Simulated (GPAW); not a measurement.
# GaAs in GPAW: convergence with convergence criteria

Input of the first run (convergence criteria density=0.001 energy=0.01 eigenstates=0.0001); the others differ in this setting and in those tied to it:

File run.py:

```python
from ase.dft.bandgap import bandgap
from ase.io import read, write
from ase.units import GPa
from gpaw import GPAW, PW

atoms = read('GaAs.xyz')

calc = GPAW(mode=PW(600),
            xc='LDA',
            kpts={'size': (8, 4, 7), 'gamma': True},
            occupations={'name': 'fermi-dirac', 'width': 0.05},
            nbands=11,
            convergence={'density': 0.001, 'energy': 0.01, 'eigenstates': 0.0001},
            maxiter=100,
            txt='gpaw.txt')
atoms.calc = calc
energy = atoms.get_potential_energy()
forces = atoms.get_forces()
stress = atoms.get_stress()
calc.write('gs.gpw')
write('result.traj', atoms)
print(f'Energy: {energy:.6f} eV')
print('Forces (eV/A):')
print(forces.round(4))
print('Stress (GPa):', (stress / GPa).round(3))
print('Fermi level:', round(calc.get_fermi_level(), 4), 'eV')
print(f'Gap: {bandgap(calc)[0]:.4f} eV, direct: {bandgap(calc, direct=True)[0]:.4f} eV')
```

The input GaAs.xyz:

```xyz
2
Lattice="2.6750630000 0.0000000000 0.0000000000 0.0000000000 5.2694780000 0.0000000000 0.0000000000 0.0000000000 2.8221000000" Properties=species:S:1:pos:R:3 pbc="T T T"
As     0.0000000000      0.0000000000      0.0017299473
Ga     0.0000000000      2.6347390000      1.8326350527
```

Potentials or basis: the program's PAW data sets (release 1.2.1) made for this functional, pw.

Run with:

```bash
$ OMP_NUM_THREADS=1 python run.py
```

Measurements of this composition are mostly on another form, of space group No. 216.

Hardware: 1 thread of Arm Neoverse V2, on a shared host.

```csv
convergence criteria,"energy less the tightest run, at zero smearing (meV/atom)",SCF cycles,CPU time (s),peak memory (GiB)
density=0.001 energy=0.01 eigenstates=0.0001,0.00,7,8,0.16
default,0.00,9,10,0.16
density=1e-05 energy=1e-05,0.00,10,11,0.16
density=1e-05 forces=0.0001,0.00,11,11,0.15
density=1e-06 energy=1e-06 eigenstates=1e-10,0.00,11,12,0.16
```

Against the tightest run, the energy stays within 1 meV/atom from density=0.001 energy=0.01 eigenstates=0.0001 on. The tightest run that finished is the yardstick and may itself not be fully converged.
